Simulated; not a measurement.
Crystal: NbAs2.

```
CELL_PARAMETERS angstrom
4.68400 -1.69800 0.00000
4.68400 1.69800 0.00000
-3.83093 0.00000 6.79326
ATOMIC_POSITIONS crystal
Nb 0.84260 0.84260 0.80350
Nb 0.15740 0.15740 0.19650
As 0.14000 0.14000 0.52800
As 0.86000 0.86000 0.47200
As 0.59410 0.59410 0.89160
As 0.40590 0.40590 0.10840
```

Base run:

```yaml
Program: an electronic-structure code
Functional: PBEsol
Potentials_or_basis: built-in PAW
Cutoff: 420 eV
Density_cutoff: 1680 eV
k_mesh: 9 × 9 × 4
Occupations: fermi-dirac, width 0.05 eV
Spin: no spin polarisation
Hubbard_terms: Nb d U = 5 eV
```

Its results: band gap on the k mesh none (metal or under the smearing width); pressure -0.9 GPa; largest force 0.176 eV/Å.

Q: The run is repeated on the same cell with these changes: hubbard terms from Nb d U = 5 eV to Nb d U = 1 eV. What comes out?

A: Band gap on the k mesh none (metal or under the smearing width); pressure -2.1 GPa; largest force 0.184 eV/Å.

Caveats: U without spin polarisation on a metal has little footing; the PAW data sets come from PBE, with cores solved anew for the run's functional, which leaves a small shift of forces and pressure; the U is typed as a test and isn't derived for this compound; the density of states is complete only up to the lowest level of the last band computed.

Not every run made on this cell is shown here.

Of two timed runs behind this (inputs of 6 atoms), the shorter needed 21 s of wall time and the longer 22 s, on 2 threads of AMD EPYC 9R45 (Zen 5). Launch command: `dft run input.yaml --threads 2 --pin off --max-ram 5632MiB --backend cpu --events-out ev --progress --plain --runs-dir out`. The hosts were shared, so the times are rough. The program was a development build.
